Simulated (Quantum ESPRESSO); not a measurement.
# Nb (Im-3m) in Quantum ESPRESSO: notebook

One crystal, Nb, is run at these levels: LDA; tasks: single point, equation of state.

Everything below comes from runs of Quantum ESPRESSO 7.5. Logs are shortened: lines on timing, memory, paths and dates and some standing lists are left out, and cuts for length are marked.

**1. The structure**

Symmetry: Im-3m, No. 229, cubic system. Conventional cell: a = 3.328 Å, b = 3.328 Å, c = 3.328 Å, α = 90.00°, β = 90.00°, γ = 90.00°. Nb (site symmetry m-3m) is surrounded by 8 Nb at 2.88 Å.

**2. Single point, LDA, 17.32 Å³/atom**

pw.in

```
&CONTROL
  calculation = 'scf'
  prefix = 'pwscf'
  outdir = './tmp'
  pseudo_dir = './pseudo'
  tstress = .true.
  disk_io = 'nowf'
/
&SYSTEM
  ibrav = 0
  nat = 1
  ntyp = 1
  ecutwfc = 45
  ecutrho = 360
  nbnd = 12
  occupations = 'smearing'
  smearing = 'fd'
  degauss = 0.00367493
/
&ELECTRONS
  conv_thr = 2d-10
  electron_maxstep = 120
  mixing_beta = 0.5
/
ATOMIC_SPECIES
Nb    92.9064 nb_lda_v1.uspp.F.UPF
CELL_PARAMETERS angstrom
  -1.6299823056    1.6299823056    1.6299823056
   1.6299823056   -1.6299823056    1.6299823056
   1.6299823056    1.6299823056   -1.6299823056
ATOMIC_POSITIONS crystal
Nb     0.0000000000    0.0000000000    0.0000000000
K_POINTS automatic
11 11 11 0 0 0
```

Potentials or basis: GBRV 1.5 LDA.

Started as:

```sh
OMP_NUM_THREADS=1 mpirun -n 2 pw.x -nk 2 -in pw.in > pw.out
```

pw.out:

```text
This program is part of the open-source Quantum ESPRESSO suite
     for quantum simulation of materials; please cite
[... 13 lines left out ...]
     --------------------
     sticks:   dense  smooth     PW     G-vecs:    dense   smooth      PW
     Sum         773     387    129                13571     4753     959

     Using Slab Decomposition

     bravais-lattice index     =            0
     lattice parameter (alat)  =       5.3351  a.u.
     unit-cell volume          =     116.8975 (a.u.)^3
     number of atoms/cell      =            1
     number of atomic types    =            1
     number of electrons       =        13.00
     number of Kohn-Sham states=           12
     kinetic-energy cutoff     =      45.0000  Ry
     charge density cutoff     =     360.0000  Ry
     scf convergence threshold =      2.0E-10
     mixing beta               =       0.5000
     number of iterations used =            8  plain     mixing
     Exchange-correlation= SLA  PZ   NOGX NOGC
                           (   1   1   0   0   0   0   0)

     celldm(1)=   5.335098  celldm(2)=   0.000000  celldm(3)=   0.000000
     celldm(4)=   0.000000  celldm(5)=   0.000000  celldm(6)=   0.000000

     crystal axes: (cart. coord. in units of alat)
               a(1) = (  -0.577350   0.577350   0.577350 )
               a(2) = (   0.577350  -0.577350   0.577350 )
               a(3) = (   0.577350   0.577350  -0.577350 )

     reciprocal axes: (cart. coord. in units 2 pi/alat)
               b(1) = ( -0.000000  0.866025  0.866025 )
               b(2) = (  0.866025 -0.000000  0.866025 )
               b(3) = (  0.866025  0.866025  0.000000 )

     PseudoPot. # 1 for Nb read from file:
     nb_lda_v1.uspp.F.UPF
     Pseudo is Ultrasoft + core correction, Zval = 13.0
     Generated by new atomic code, or converted to UPF format
     Using radial grid of  887 points,  6 beta functions with:
                l(1) =   0
                l(2) =   0
                l(3) =   1
                l(4) =   1
                l(5) =   2
                l(6) =   2
     Q(r) pseudized with  6 coefficients,  rinner =    1.000   1.000   1.000
                                                       1.000   1.000

     atomic species   valence    mass     pseudopotential
     Nb               13.00    92.90640     Nb( 1.00)

     48 Sym. Ops., with inversion, found

   Cartesian axes

     site n.     atom                  positions (alat units)
         1        Nb     tau(   1) = (   0.0000000   0.0000000   0.0000000  )

     number of k points=    56  Fermi-Dirac smearing, width (Ry)=  0.0037
                       cart. coord. in units 2pi/alat
        k(    1) = (   0.0000000   0.0000000   0.0000000), wk =   0.0015026
        k(    2) = (   0.0787296   0.0787296   0.0000000), wk =   0.0180316
        k(    3) = (   0.1574592   0.1574592   0.0000000), wk =   0.0180316
        k(    4) = (   0.2361887   0.2361887   0.0000000), wk =   0.0180316
        k(    5) = (   0.3149183   0.3149183   0.0000000), wk =   0.0180316
        k(    6) = (   0.3936479   0.3936479   0.0000000), wk =   0.0180316
[... 48 lines left out ...]
        k(   55) = (  -0.7872958  -0.0787296  -0.0787296), wk =   0.0120210
        k(   56) = (  -0.0000000  -0.0000000   0.7872958), wk =   0.0090158

     Dense  grid:    13571 G-vectors     FFT dimensions: (  36,  36,  36)

     Smooth grid:     4753 G-vectors     FFT dimensions: (  24,  24,  24)

     Initial potential from superposition of free atoms

     starting charge      12.9978, renormalised to      13.0000
     Starting wfcs are   13 randomized atomic wfcs

     Self-consistent Calculation

     iteration #  1     ecut=    45.00 Ry     beta= 0.50
     Davidson diagonalization with overlap
     ethr =  1.00E-02,  avg # of iterations =  4.4

     Threshold (ethr) on eigenvalues was too large:
     Diagonalizing with lowered threshold

     Davidson diagonalization with overlap
     ethr =  6.39E-04,  avg # of iterations =  1.1

     total energy              =    -118.08126202 Ry
     estimated scf accuracy    <       0.08340372 Ry

     iteration #  2     ecut=    45.00 Ry     beta= 0.50
     Davidson diagonalization with overlap
     ethr =  6.42E-04,  avg # of iterations =  2.0

     total energy              =    -118.09203217 Ry
     estimated scf accuracy    <       0.00318485 Ry

     iteration #  3     ecut=    45.00 Ry     beta= 0.50
     Davidson diagonalization with overlap
     ethr =  2.45E-05,  avg # of iterations =  2.6

     total energy              =    -118.09231675 Ry
     estimated scf accuracy    <       0.00033023 Ry

     iteration #  4     ecut=    45.00 Ry     beta= 0.50
     Davidson diagonalization with overlap
     ethr =  2.54E-06,  avg # of iterations =  2.1

     total energy              =    -118.09233306 Ry
     estimated scf accuracy    <       0.00000681 Ry

     iteration #  5     ecut=    45.00 Ry     beta= 0.50
     Davidson diagonalization with overlap
     ethr =  5.24E-08,  avg # of iterations =  2.1

     total energy              =    -118.09233557 Ry
     estimated scf accuracy    <       0.00000089 Ry

     iteration #  6     ecut=    45.00 Ry     beta= 0.50
     Davidson diagonalization with overlap
     ethr =  6.83E-09,  avg # of iterations =  1.8

     total energy              =    -118.09233568 Ry
     estimated scf accuracy    <       0.00000002 Ry

     iteration #  7     ecut=    45.00 Ry     beta= 0.50
     Davidson diagonalization with overlap
     ethr =  1.28E-10,  avg # of iterations =  2.0

     total energy              =    -118.09233569 Ry
     estimated scf accuracy    <          3.0E-10 Ry

     iteration #  8     ecut=    45.00 Ry     beta= 0.50
     Davidson diagonalization with overlap
     ethr =  2.34E-12,  avg # of iterations =  2.6

     End of self-consistent calculation

          k = 0.0000 0.0000 0.0000 (   603 PWs)   bands (ev):

   -35.6635 -10.9248 -10.9248 -10.9248  12.5238  18.8463  18.8463  18.8463
    21.8809  21.8809  32.8291  32.8291

          k = 0.0787 0.0787 0.0000 (   603 PWs)   bands (ev):

   -35.6409 -11.0576 -10.9648 -10.9260  12.8763  18.6291  18.7867  19.1902
    21.5691  21.8825  33.1145  33.4401

          k = 0.1575 0.1575 0.0000 (   601 PWs)   bands (ev):

   -35.5800 -11.4042 -11.0708 -10.9294  13.7823  18.1016  18.5221  20.1871
    21.2436  21.9300  33.5039  35.0313

          k = 0.2362 0.2362 0.0000 (   595 PWs)   bands (ev):

   -35.4990 -11.8387 -11.2066 -10.9340  14.6659  17.5020  18.4707  21.4328
    21.7219  22.0941  32.7925  34.6352

          k = 0.3149 0.3149 0.0000 (   590 PWs)   bands (ev):

   -35.4235 -12.2210 -11.3286 -10.9383  14.8167  17.0174  19.4617  21.8328
    22.3703  23.5382  31.3751  32.8181

          k = 0.3936 0.3936 0.0000 (   596 PWs)   bands (ev):

   -35.3781 -12.4417 -11.3999 -10.9409  14.6487  16.7528  20.7768  21.9771
    22.6139  25.0071  30.4026  31.3933

          k = 0.1575 0.0787 0.0787 (   599 PWs)   bands (ev):

   -35.5992 -11.2955 -11.0102 -10.9579  13.5182  18.3543  18.4633  19.9286
    21.1620  22.0050  33.6215  34.4201

          k = 0.2362 0.1575 0.0787 (   601 PWs)   bands (ev):

   -35.5282 -11.6658 -11.1390 -10.9742  14.5124  17.8018  18.1227  21.0144
    21.3023  22.2323  33.7175  34.9316

          k = 0.3149 0.2362 0.0787 (   597 PWs)   bands (ev):

   -35.4498 -12.0474 -11.2915 -10.9821  15.0893  17.2656  18.4579  21.3710
    22.4665  23.0818  32.3277  33.8106

          k = 0.3936 0.3149 0.0787 (   597 PWs)   bands (ev):

   -35.3892 -12.3284 -11.4074 -10.9874  14.9825  16.9142  19.6056  21.7897
    22.7471  24.8630  31.1097  31.9252

          k = 0.4724 0.3936 0.0787 (   598 PWs)   bands (ev):

   -35.3664 -12.4311 -11.4502 -10.9894  14.8673  16.7921  20.2899  21.8213
    23.0118  25.7233  30.6431  31.0011

          k = 0.3149 0.1575 0.1575 (   597 PWs)   bands (ev):

   -35.4596 -11.9527 -11.2751 -11.0340  15.3940  17.4165  17.8088  21.0192
    22.5549  23.0816  33.1059  34.4264

          k = 0.3936 0.2362 0.1575 (   596 PWs)   bands (ev):

   -35.3958 -12.1797 -11.4574 -11.0610  15.6817  17.0918  18.2994  21.3938
    22.7444  25.1147  31.6576  33.2664

          k = 0.4724 0.3149 0.1575 (   598 PWs)   bands (ev):

   -35.3576 -12.3015 -11.5811 -11.0715  15.5316  16.9719  19.0181  21.7189
    22.9765  26.7999  30.2949  31.9359

          k = 0.4724 0.2362 0.2362 (   590 PWs)   bands (ev):

   -35.3543 -12.1903 -11.6945 -11.1036  16.0598  17.0939  18.2330  21.7518
    22.7525  27.3552  30.1585  32.3464

          k = 0.5511 0.3149 0.2362 (   592 PWs)   bands (ev):

   -35.3388 -12.1419 -11.8397 -11.1155  16.1027  17.2542  18.1472  22.0638
    22.7221  28.8651  29.2339  31.1822

          k = 0.1575 0.1575 0.1575 (   612 PWs)   bands (ev):

   -35.5459 -11.6105 -11.0228 -11.0228  14.3510  17.8550  17.8550  21.3102
    21.6742  21.6742  34.1906  34.9112

          k = 0.2362 0.2362 0.1575 (   605 PWs)   bands (ev):

   -35.4754 -11.9340 -11.1873 -11.0393  15.3329  17.3077  17.6064  21.6826
    22.1084  23.1141  33.5682  34.3599

          k = 0.3149 0.3149 0.1575 (   596 PWs)   bands (ev):

   -35.4098 -12.1922 -11.3688 -11.0546  15.5348  16.9216  18.4808  21.9455
    22.4474  25.0488  32.0841  32.3478

          k = 0.3936 0.3936 0.1575 (   591 PWs)   bands (ev):

   -35.3704 -12.3339 -11.4846 -11.0637  15.3441  16.7247  19.7038  22.1376
    22.6629  26.4699  30.5284  31.1585

          k =-0.0000-0.0000 0.1575 (   591 PWs)   bands (ev):

   -35.6189 -11.1046 -11.0055 -11.0055  13.2177  18.7946  18.7946  19.1655
    20.8628  22.2405  33.8470  34.0239

          k = 0.3149 0.2362 0.2362 (   603 PWs)   bands (ev):

   -35.4175 -12.1209 -11.3226 -11.1352  16.1513  17.0768  17.4040  21.9224
    22.4472  25.1980  32.5919  33.4857
[... 98 lines left out ...]
   -35.3607 -12.1168 -11.4967 -11.2691  15.8098  17.4150  18.3907  20.3370
    23.1741  24.0146  32.3368  35.0414

          k = 0.0787-0.0787 0.4724 (   594 PWs)   bands (ev):

   -35.3613 -11.9932 -11.5429 -11.3412  16.2224  16.8284  18.9780  20.0900
    22.3830  23.9872  32.8504  35.8607

          k =-0.0000-0.2362 0.5511 (   593 PWs)   bands (ev):

   -35.3193 -12.3059 -11.5716 -11.2602  15.5147  17.7425  18.1717  20.3159
    24.7277  25.5245  30.9477  34.2449

          k = 0.0787-0.1575 0.5511 (   592 PWs)   bands (ev):

   -35.3085 -12.1693 -11.6903 -11.3410  16.0116  16.8016  18.5998  20.7069
    23.4154  25.8799  31.5631  33.8737

          k =-0.7873-0.2362-0.2362 (   594 PWs)   bands (ev):

   -35.2887 -12.2376 -11.7448 -11.3370  15.7923  17.0213  18.3268  20.8129
    24.1754  27.4569  30.0564  32.6849

          k =-0.7086-0.1575-0.2362 (   593 PWs)   bands (ev):

   -35.2773 -12.1250 -11.9177 -11.3451  16.2079  16.4615  18.1286  21.9641
    23.1853  28.4353  30.0236  31.5914

          k =-0.0000-0.0000 0.4724 (   595 PWs)   bands (ev):

   -35.3625 -11.8291 -11.5182 -11.5182  16.2236  16.8350  19.7794  19.7794
    21.4892  23.6310  33.5854  36.6736

          k =-0.0000-0.0787 0.5511 (   598 PWs)   bands (ev):

   -35.3000 -12.0207 -11.6523 -11.5668  16.0191  16.3294  19.9311  20.3971
    22.9127  24.5323  33.2645  34.5595

          k =-0.0000-0.1575 0.6298 (   595 PWs)   bands (ev):

   -35.2626 -12.1733 -11.7305 -11.5525  15.5843  16.2918  19.8233  20.5359
    24.4764  26.5333  30.6853  32.6313

          k = 0.0787-0.0787 0.6298 (   597 PWs)   bands (ev):

   -35.2529 -12.0795 -11.8260 -11.6023  15.6037  15.9221  19.9729  21.6011
    23.5441  26.2876  31.4498  32.3346

          k =-0.7873-0.1575-0.1575 (   602 PWs)   bands (ev):

   -35.2352 -12.1015 -11.9086 -11.5958  15.4611  15.7424  19.8649  22.1467
    24.0051  28.3332  29.5404  30.9308

          k =-0.0000-0.0000 0.6298 (   606 PWs)   bands (ev):

   -35.2438 -11.9702 -11.7914 -11.7914  15.3924  15.7202  21.4651  21.4651
    23.0730  25.2123  32.5254  32.5254

          k =-0.0000-0.0787 0.7086 (   606 PWs)   bands (ev):

   -35.2100 -12.0487 -11.8724 -11.8116  15.0423  15.2648  21.8818  22.1196
    24.2622  26.9642  30.0275  30.6745

          k =-0.7873-0.0787-0.0787 (   607 PWs)   bands (ev):

   -35.1940 -11.9952 -11.9952 -11.8241  14.9243  14.9243  22.0085  23.8293
    23.8293  28.6817  28.6817  29.1081

          k =-0.0000-0.0000 0.7873 (   598 PWs)   bands (ev):

   -35.1785 -11.9798 -11.9550 -11.9550  14.6428  14.7072  23.7602  23.7602
    24.2394  27.4616  28.7512  28.7512

     the Fermi energy is    18.4743 ev

!    total energy              =    -118.09233569 Ry
     estimated scf accuracy    <          7.1E-11 Ry
     smearing contrib. (-TS)   =      -0.00116796 Ry
     internal energy E=F+TS    =    -118.09116773 Ry

     The total energy is F=E-TS. E is the sum of the following terms:
     one-electron contribution =     -14.33665122 Ry
     hartree contribution      =      14.45469638 Ry
     xc contribution           =     -18.37374271 Ry
     ewald contribution        =     -99.83547018 Ry

     convergence has been achieved in   8 iterations

     Computing stress (Cartesian axis) and pressure

          total   stress  (Ry/bohr**3)                   (kbar)     P=      -17.95
  -0.00012202  -0.00000000  -0.00000000          -17.95       -0.00       -0.00
  -0.00000000  -0.00012202  -0.00000000           -0.00      -17.95       -0.00
  -0.00000000  -0.00000000  -0.00012202           -0.00       -0.00      -17.95

=------------------------------------------------------------------------------=
   JOB DONE.
=------------------------------------------------------------------------------=
```

It took 3 s on 2 MPI ranks of Intel Xeon 6975P-C (Granite Rapids), shared host; peak memory 0.14 GiB.

What came out:

```
Free energy            : -1606.7281 eV
Pressure               : -1.8 GPa
Band gap on the k mesh : none (metal or under the smearing width)
```

**3. Single point, LDA, 17.69 Å³/atom**

Changes to pw.in since step 2:

```diff
@@ -27,5 +27,5 @@
 CELL_PARAMETERS angstrom
-  -1.6299823056    1.6299823056    1.6299823056
-   1.6299823056   -1.6299823056    1.6299823056
-   1.6299823056    1.6299823056   -1.6299823056
+  -1.6414614324    1.6414614324    1.6414614324
+   1.6414614324   -1.6414614324    1.6414614324
+   1.6414614324    1.6414614324   -1.6414614324
 ATOMIC_POSITIONS crystal
```

Potentials or basis: GBRV 1.5 LDA.

Started as:

```sh
OMP_NUM_THREADS=1 mpirun -n 2 pw.x -nk 2 -in pw.in > pw.out
```

It took 3 s on 2 MPI ranks of Intel Xeon 6975P-C (Granite Rapids), shared host; peak memory 0.14 GiB.

It converged, with:

| Item | Value |
| --- | --- |
| Free energy | -1606.7204 eV |
| Pressure | -5.5 GPa |
| Band gap on the k mesh | none (metal or under the smearing width) |

**4. Single point, LDA, 18.06 Å³/atom**

Changes to pw.in since step 3:

```diff
@@ -27,5 +27,5 @@
 CELL_PARAMETERS angstrom
-  -1.6414614324    1.6414614324    1.6414614324
-   1.6414614324   -1.6414614324    1.6414614324
-   1.6414614324    1.6414614324   -1.6414614324
+  -1.6527822138    1.6527822138    1.6527822138
+   1.6527822138   -1.6527822138    1.6527822138
+   1.6527822138    1.6527822138   -1.6527822138
 ATOMIC_POSITIONS crystal
```

Started as:

```sh
OMP_NUM_THREADS=1 mpirun -n 2 pw.x -nk 2 -in pw.in > pw.out
```

It took 3 s on 2 MPI ranks of Intel Xeon 6975P-C (Granite Rapids), shared host; peak memory 0.14 GiB.

It converged, with:

* Free energy: -1606.7046 eV
* Pressure: -8.8 GPa
* Band gap on the k mesh: none (metal or under the smearing width)

**5. Single point, LDA, 18.43 Å³/atom**

Changes to pw.in since step 4:

```diff
@@ -27,5 +27,5 @@
 CELL_PARAMETERS angstrom
-  -1.6527822138    1.6527822138    1.6527822138
-   1.6527822138   -1.6527822138    1.6527822138
-   1.6527822138    1.6527822138   -1.6527822138
+  -1.6639500000    1.6639500000    1.6639500000
+   1.6639500000   -1.6639500000    1.6639500000
+   1.6639500000    1.6639500000   -1.6639500000
 ATOMIC_POSITIONS crystal
```

Started as:

```sh
OMP_NUM_THREADS=1 mpirun -n 2 pw.x -nk 2 -in pw.in > pw.out
```

Wall time 3 s (2 MPI ranks of Intel Xeon 6975P-C (Granite Rapids), shared host); peak memory 0.14 GiB.

Results (log left out):

```yaml
Free_energy: -1606.6815 eV
Pressure: -11.9 GPa
Band_gap_on_the_k_mesh: none (metal or under the smearing width)
```

**6. Single point, LDA, 18.80 Å³/atom**

Changes to pw.in since step 5:

```diff
@@ -27,5 +27,5 @@
 CELL_PARAMETERS angstrom
-  -1.6639500000    1.6639500000    1.6639500000
-   1.6639500000   -1.6639500000    1.6639500000
-   1.6639500000    1.6639500000   -1.6639500000
+  -1.6749698576    1.6749698576    1.6749698576
+   1.6749698576   -1.6749698576    1.6749698576
+   1.6749698576    1.6749698576   -1.6749698576
 ATOMIC_POSITIONS crystal
```

Potentials or basis: GBRV 1.5 LDA.

Started as:

```sh
OMP_NUM_THREADS=1 mpirun -n 2 pw.x -nk 2 -in pw.in > pw.out
```

Wall time 3 s (2 MPI ranks of Intel Xeon 6975P-C (Granite Rapids), shared host); peak memory 0.14 GiB.

The run converged. Its results:

- Free energy: -1606.6514 eV
- Pressure: -14.8 GPa
- Band gap on the k mesh: none (metal or under the smearing width)

**7. Single point, LDA, 19.17 Å³/atom**

Changes to pw.in since step 6:

```diff
@@ -27,5 +27,5 @@
 CELL_PARAMETERS angstrom
-  -1.6749698576    1.6749698576    1.6749698576
-   1.6749698576   -1.6749698576    1.6749698576
-   1.6749698576    1.6749698576   -1.6749698576
+  -1.6858465900    1.6858465900    1.6858465900
+   1.6858465900   -1.6858465900    1.6858465900
+   1.6858465900    1.6858465900   -1.6858465900
 ATOMIC_POSITIONS crystal
```

Started as:

```sh
OMP_NUM_THREADS=1 mpirun -n 2 pw.x -nk 2 -in pw.in > pw.out
```

Run time: 3.1 s. Hardware: 2 MPI ranks of Intel Xeon 6975P-C (Granite Rapids), shared host; peak memory 0.16 GiB.

Results (log left out):

| Quantity | Value |
| --- | --- |
| Free energy | -1606.6151 eV |
| Pressure | -17.3 GPa |
| Band gap on the k mesh | none (metal or under the smearing width) |

**8. Single point, LDA, 19.53 Å³/atom**

Changes to pw.in since step 7:

```diff
@@ -27,5 +27,5 @@
 CELL_PARAMETERS angstrom
-  -1.6858465900    1.6858465900    1.6858465900
-   1.6858465900   -1.6858465900    1.6858465900
-   1.6858465900    1.6858465900   -1.6858465900
+  -1.6965847559    1.6965847559    1.6965847559
+   1.6965847559   -1.6965847559    1.6965847559
+   1.6965847559    1.6965847559   -1.6965847559
 ATOMIC_POSITIONS crystal
```

Started as:

```sh
OMP_NUM_THREADS=1 mpirun -n 2 pw.x -nk 2 -in pw.in > pw.out
```

Run time: 3.1 s. Hardware: 2 MPI ranks of Intel Xeon 6975P-C (Granite Rapids), shared host; peak memory 0.14 GiB.

It converged, with:

```yaml
Free_energy: -1606.5732 eV
Pressure: -19.6 GPa
Band_gap_on_the_k_mesh: none (metal or under the smearing width)
```

**9. Equation of state, LDA**

Potentials or basis: GBRV 1.5 LDA.

No new run: the results of the series are fitted here.

What came out:

```yaml
Equilibrium_volume: "17.18 Å³/atom (rough: see the caveat)"
Bulk_modulus: 185 GPa (rough)
```

Energy against volume, from the lowest point:
```tsv
volume (Å³/atom)	energy (meV/atom)
17.322	0.00
17.691	7.69
18.060	23.47
18.428	46.63
18.797	76.66
19.165	112.95
19.534	154.86
```

Caveat: the minimum lies near or beyond the end of the volumes run.
